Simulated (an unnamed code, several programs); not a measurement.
KO₃I (R3m) from a database structure, relaxed with r2SCAN in the unnamed code (plane waves, PAW): the symmetry is R3m (No. 160, trigonal); conventional cell a = 6.239 Å, c = 7.948 Å, 17.86 Å³ an atom. K is surrounded by 9 O at 2.94–3.17 Å; I is surrounded by 3 O at 1.82 Å; O is surrounded by 1 I at 1.82 Å and 3 K at 2.94–3.17 Å. The cell was then scaled with its shape and fractional coordinates held, which makes it stiffer than a relaxed compression. No spin polarisation and no zero-point or thermal motion.

```tsv
V (Å³/atom)	E (meV/atom)
16.792	21.24
17.864	0.00
18.400	4.38
18.936	16.67
```

Task: Pass a cubic E = c₀ + c₁u + c₂u² + c₃u³, with u = V − 17.998 Å³, through these points.

Result: c₀ = 0.27, c₁ = +4.147, c₂ = 15.812, c₃ = -1.6965 (meV and Å³).

Task: Where is the minimum, and what bulk modulus follows?

Result: dE/du = 0 at u = -0.128, so V₀ = 17.87 Å³. B = V₀ d²E/dV² = 17.87 × (2c₂ + 6c₃u) = 17.87 × 32.932 = 588 meV/Å³, and 1 meV/Å³ is 0.16022 GPa: 94 GPa. A third-order Birch-Murnaghan fit to all five points gives 17.87 Å³ and 93 GPa.

Task: Predict the energy and the pressure at the withheld volume, 17.328 Å³.

Result: With u = -0.670: E ≈ 5.10 meV and P = −dE/dV ≈ +3.10 GPa. The run gives 5.02 meV and, from its stress, +3.08 GPa.

Timing: 5 of the runs behind this (r2SCAN single point; inputs of 5 atoms) took 8.7 to 12 s of wall time each (median 11 s), on 2 threads of Arm Neoverse V1. Launch command: `dft run input.yaml --threads 2 --pin off --max-ram 3686MiB --backend cpu --events-out ev --progress --plain --runs-dir out`. The hosts were shared, so the times are rough. The unnamed code was a development build.
